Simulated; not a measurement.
B2Ru:

```xyz
6
Lattice="2.8650 0.0000 0.0000 0.0000 4.6450 0.0000 0.0000 0.0000 4.0450" Properties=species:S:1:pos:R:3 pbc="T T T"
Ru    1.4325    2.3225    0.6100
Ru    0.0000    0.0000    3.4350
B     1.4325    3.2097    2.5848
B     1.4325    1.4353    2.5848
B     0.0000    0.8872    1.4602
B     0.0000    3.7578    1.4602
```

Base run:

```yaml
Program: an electronic-structure code
Functional: r2SCAN
Potentials_or_basis: all-electron LAPW, scalar-relativistic
Cutoff: 278 eV (chosen from the basis error)
Basis_error_allowed: 0.002 eV/atom
k_mesh: 9 × 6 × 7
Occupations: fermi-dirac, width 0.05 eV
Spin: no spin polarisation
```

Its results: pressure -1.0 GPa; largest force 0.477 eV/Å.

**Question.** The run is repeated on the same cell with these changes: functional from r2SCAN to PBEsol. What comes out?

**Answer.** Pressure -4.8 GPa; largest force 0.485 eV/Å.

Timing: of two timed runs behind this (inputs of 6 atoms), the shorter needed 22 s of wall time and the longer 24 s, on 4 threads of Arm Neoverse V1. The hosts were shared, and the program was a development build.
